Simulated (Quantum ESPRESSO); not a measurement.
# RbCl (Fm-3m) in Quantum ESPRESSO: reference runs, part 2 of 3

Quantum ESPRESSO 7.5. Earlier steps stand in the parts before.

## Step 3: Single point, PBE (atoms moved at random, drawn with an rms of 0.05 Å)

Input file pw.in:

```
&CONTROL
  calculation = 'scf'
  prefix = 'pwscf'
  outdir = './tmp'
  pseudo_dir = './pseudo'
  tprnfor = .true.
  tstress = .true.
  disk_io = 'nowf'
/
&SYSTEM
  ibrav = 0
  nat = 2
  ntyp = 2
  ecutwfc = 60
  ecutrho = 440
  nbnd = 14
  occupations = 'smearing'
  smearing = 'fd'
  degauss = 0.00367493
/
&ELECTRONS
  conv_thr = 4d-10
  electron_maxstep = 120
  mixing_beta = 0.5
/
ATOMIC_SPECIES
Rb    85.4678 Rb_ONCV_PBE-1.0.oncvpsp.upf
Cl    35.4500 cl_pbe_v1.4.uspp.F.UPF
CELL_PARAMETERS angstrom
   0.0000000000    3.2740000000    3.2740000000
   3.2740000000    0.0000000000    3.2740000000
   3.2740000000    3.2740000000    0.0000000000
ATOMIC_POSITIONS crystal
Rb    -0.0117860000    0.0020200000    0.0060220000
Cl     0.4856760000    0.4973280000    0.5059200000
K_POINTS automatic
7 7 7 0 0 0
```

Potentials or basis: SSSP 1.3 efficiency PBE.

Launch:

```bash
$ OMP_NUM_THREADS=1 pw.x -in pw.in > pw.out
```

pw.out:

```text
This program is part of the open-source Quantum ESPRESSO suite
     for quantum simulation of materials; please cite
         "P. Giannozzi et al., J. Phys.:Condens. Matter 21 395502 (2009);
         "P. Giannozzi et al., J. Phys.:Condens. Matter 29 465901 (2017);
         "P. Giannozzi et al., J. Chem. Phys. 152 154105 (2020);
     in publications or presentations arising from this work. More details at

     Subspace diagonalization in iterative solution of the eigenvalue problem:
     a serial algorithm will be used

     G-vector sticks info
     --------------------
     sticks:   dense  smooth     PW     G-vecs:    dense   smooth      PW
     Sum        2335    1261    367                73889    29627    4645

     Using Slab Decomposition

     bravais-lattice index     =            0
     lattice parameter (alat)  =       8.7497  a.u.
     unit-cell volume          =     473.6555 (a.u.)^3
     number of atoms/cell      =            2
     number of atomic types    =            2
     number of electrons       =        16.00
     number of Kohn-Sham states=           14
     kinetic-energy cutoff     =      60.0000  Ry
     charge density cutoff     =     440.0000  Ry
     scf convergence threshold =      4.0E-10
     mixing beta               =       0.5000
     number of iterations used =            8  plain     mixing
     Exchange-correlation=  SLA  PW   PBX  PBC
                           (   1   4   3   4   0   0   0)

     celldm(1)=   8.749687  celldm(2)=   0.000000  celldm(3)=   0.000000
     celldm(4)=   0.000000  celldm(5)=   0.000000  celldm(6)=   0.000000

     crystal axes: (cart. coord. in units of alat)
               a(1) = (   0.000000   0.707107   0.707107 )
               a(2) = (   0.707107   0.000000   0.707107 )
               a(3) = (   0.707107   0.707107   0.000000 )

     reciprocal axes: (cart. coord. in units 2 pi/alat)
               b(1) = ( -0.707107  0.707107  0.707107 )
               b(2) = (  0.707107 -0.707107  0.707107 )
               b(3) = (  0.707107  0.707107 -0.707107 )

     PseudoPot. # 1 for Rb read from file:
     Rb_ONCV_PBE-1.0.oncvpsp.upf
     Pseudo is Norm-conserving, Zval =  9.0
     Generated using ONCVPSP code by D. R. Hamann
     Using radial grid of 2308 points,  6 beta functions with:
                l(1) =   0
                l(2) =   0
                l(3) =   1
                l(4) =   1
                l(5) =   2
                l(6) =   2

     PseudoPot. # 2 for Cl read from file:
     cl_pbe_v1.4.uspp.F.UPF
     Pseudo is Ultrasoft + core correction, Zval =  7.0
     Generated by new atomic code, or converted to UPF format
     Using radial grid of  909 points,  6 beta functions with:
                l(1) =   0
                l(2) =   0
                l(3) =   1
                l(4) =   1
                l(5) =   2
                l(6) =   2
     Q(r) pseudized with  8 coefficients,  rinner =    1.300   1.300   1.300
                                                       1.300   1.300

     atomic species   valence    mass     pseudopotential
     Rb                9.00    85.46780     Rb( 1.00)
     Cl                7.00    35.45000     Cl( 1.00)

     No symmetry found

   Cartesian axes

     site n.     atom                  positions (alat units)
         1        Rb     tau(   1) = (   0.0056866  -0.0040758  -0.0069056  )
         2        Cl     tau(   2) = (   0.7094035   0.7011643   0.6950888  )

     number of k points=   172  Fermi-Dirac smearing, width (Ry)=  0.0037

     Number of k-points >= 100: set verbosity='high' to print them.

     Dense  grid:    73889 G-vectors     FFT dimensions: (  60,  60,  60)

     Smooth grid:    29627 G-vectors     FFT dimensions: (  45,  45,  45)

     Initial potential from superposition of free atoms

     starting charge      15.9752, renormalised to      16.0000

     negative rho (up, down):  1.501E-02 0.000E+00
     Starting wfcs are    9 randomized atomic wfcs +    5 random wfcs

     Self-consistent Calculation

     iteration #  1     ecut=    60.00 Ry     beta= 0.50
     Davidson diagonalization with overlap
     ethr =  1.00E-02,  avg # of iterations =  6.3

     Threshold (ethr) on eigenvalues was too large:
     Diagonalizing with lowered threshold

     Davidson diagonalization with overlap
     ethr =  5.27E-04,  avg # of iterations =  2.2

     negative rho (up, down):  1.531E-02 0.000E+00

     total energy              =     -82.48247463 Ry
     estimated scf accuracy    <       0.08308427 Ry

     iteration #  2     ecut=    60.00 Ry     beta= 0.50
     Davidson diagonalization with overlap
     ethr =  5.19E-04,  avg # of iterations =  2.2

     negative rho (up, down):  1.486E-02 0.000E+00

     total energy              =     -82.50162294 Ry
     estimated scf accuracy    <       0.00460743 Ry

     iteration #  3     ecut=    60.00 Ry     beta= 0.50
     Davidson diagonalization with overlap
     ethr =  2.88E-05,  avg # of iterations =  5.6
[... 42 lines left out ...]
     iteration #  8     ecut=    60.00 Ry     beta= 0.50
     Davidson diagonalization with overlap
     ethr =  4.01E-12,  avg # of iterations =  3.7

     negative rho (up, down):  1.448E-02 0.000E+00

     total energy              =     -82.50249411 Ry
     estimated scf accuracy    <          1.2E-09 Ry

     iteration #  9     ecut=    60.00 Ry     beta= 0.50
     Davidson diagonalization with overlap
     ethr =  4.01E-12,  avg # of iterations =  2.0

     negative rho (up, down):  1.448E-02 0.000E+00

     End of self-consistent calculation

     Number of k-points >= 100: set verbosity='high' to print the bands.

     the Fermi energy is     4.1993 ev

!    total energy              =     -82.50249411 Ry
     estimated scf accuracy    <          2.0E-11 Ry
     smearing contrib. (-TS)   =       0.00000000 Ry
     internal energy E=F+TS    =     -82.50249411 Ry

     The total energy is F=E-TS. E is the sum of the following terms:
     one-electron contribution =     -22.43476217 Ry
     hartree contribution      =      16.22036743 Ry
     xc contribution           =     -17.02504278 Ry
     ewald contribution        =     -59.26305658 Ry

     convergence has been achieved in   9 iterations

     negative rho (up, down):  1.448E-02 0.000E+00

     Forces acting on atoms (cartesian axes, Ry/au):

     atom    1 type  1   force =    -0.00081820   -0.00045023   -0.00123573
     atom    2 type  2   force =     0.00081820    0.00045023    0.00123573

     Total force =     0.002191     Total SCF correction =     0.000001

     Computing stress (Cartesian axis) and pressure

     negative rho (up, down):  1.448E-02 0.000E+00
          total   stress  (Ry/bohr**3)                   (kbar)     P=       11.60
   0.00007876  -0.00000005  -0.00000014           11.59       -0.01       -0.02
  -0.00000005   0.00007849  -0.00000008           -0.01       11.55       -0.01
  -0.00000014  -0.00000008   0.00007926           -0.02       -0.01       11.66

=------------------------------------------------------------------------------=
   JOB DONE.
=------------------------------------------------------------------------------=
```

It took 1.8 min on 1 thread of Intel Xeon 6975P-C (Granite Rapids), shared host; peak memory 0.44 GiB.

What came out:

```yaml
Free_energy: -1122.5036 eV
Pressure: 1.2 GPa
Largest_force: 0.040 eV/Å
Band_gap_on_the_k_mesh: 5.05 eV, direct
```

Forces on the atoms (eV/Å):
```
Rb  -0.021 -0.012 -0.032
Cl   0.021  0.012  0.032
```

Caveat: an odd mesh through Γ misses points on the zone boundary, where band edges often lie.

## Step 4: Single point, PBE, 32.99 Å³/atom

pw.in: that of step 3 with these lines changed.

```diff
@@ -29,8 +29,8 @@
 CELL_PARAMETERS angstrom
-   0.0000000000    3.2740000000    3.2740000000
-   3.2740000000    0.0000000000    3.2740000000
-   3.2740000000    3.2740000000    0.0000000000
+   0.0000000000    3.2071649199    3.2071649199
+   3.2071649199    0.0000000000    3.2071649199
+   3.2071649199    3.2071649199    0.0000000000
 ATOMIC_POSITIONS crystal
-Rb    -0.0117860000    0.0020200000    0.0060220000
-Cl     0.4856760000    0.4973280000    0.5059200000
+Rb     0.0000000000    0.0000000000    0.0000000000
+Cl     0.5000000000    0.5000000000    0.5000000000
 K_POINTS automatic
```

Launch:

```bash
$ OMP_NUM_THREADS=1 pw.x -in pw.in > pw.out
```

It took 18 s on 1 thread of Intel Xeon 6975P-C (Granite Rapids), shared host; peak memory 0.31 GiB.

Results (log left out):

- Free energy: -1122.4563 eV
- Pressure: 2.6 GPa
- Band gap on the k mesh: 5.26 eV, direct

## Step 5: Single point, PBE, 33.69 Å³/atom

pw.in: that of step 4 with these lines changed.

```diff
@@ -29,5 +29,5 @@
 CELL_PARAMETERS angstrom
-   0.0000000000    3.2071649199    3.2071649199
-   3.2071649199    0.0000000000    3.2071649199
-   3.2071649199    3.2071649199    0.0000000000
+   0.0000000000    3.2297513325    3.2297513325
+   3.2297513325    0.0000000000    3.2297513325
+   3.2297513325    3.2297513325    0.0000000000
 ATOMIC_POSITIONS crystal
```

Launch:

```bash
$ OMP_NUM_THREADS=1 pw.x -in pw.in > pw.out
```

Run time: 20 s. Hardware: 1 thread of Intel Xeon 6975P-C (Granite Rapids), shared host; peak memory 0.32 GiB.

The run converged. Its results:

```
Free energy            : -1122.4765 eV
Pressure               : 2.0 GPa
Band gap on the k mesh : 5.18 eV, direct
```

Caveat: an odd mesh through Γ misses points on the zone boundary, where band edges often lie.

[end of part 2 of 3]
